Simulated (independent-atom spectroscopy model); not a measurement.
Calculated thin-foil intensities (RBEB ionisation, xraylib yields and rates) for an ideal detector. Only a fixed set of main lines is modelled (Kα, Kβ; from Sc Lℓ, Lη, Lα, Lβ1-4,6,15, Lγ1-3; from Gd Mα and Mβ, which are rough), and Siegbahn partners within 80 eV are merged at their weighted mean. Lines under 0.5 % are left out. Conditions: 80 keV beam, spectrum up to 20 keV.

Question: Every element of the compound shows at least one peak. Which elements are present, and in what ratio?

```tsv
energy (keV)	relative intensity
0.525	99.0
0.677	27.8
1.041	100.0
2.307	41.9
2.464	2.6
```

In this model the signal per atom, relative to the largest, is 0.591 for the peak at 0.525, 0.663 for the peak at 0.677, 0.795 for the peak at 1.041, 1.00 for the peak at 2.307.

Answer: Na₃SO₄F. Assignments: 0.525 O Kα1,2, 0.677 F Kα1,2, 1.041 Na Kα1,2, 2.307 S Kα1,2, 2.464 S Kβ1,3. Intensity over signal per atom gives O 99.0/0.591 ≈ 170, F 27.8/0.663 ≈ 42, Na 100.0/0.795 ≈ 130, S 41.9/1.00 ≈ 42, in the ratio 4 : 1 : 3 : 1.
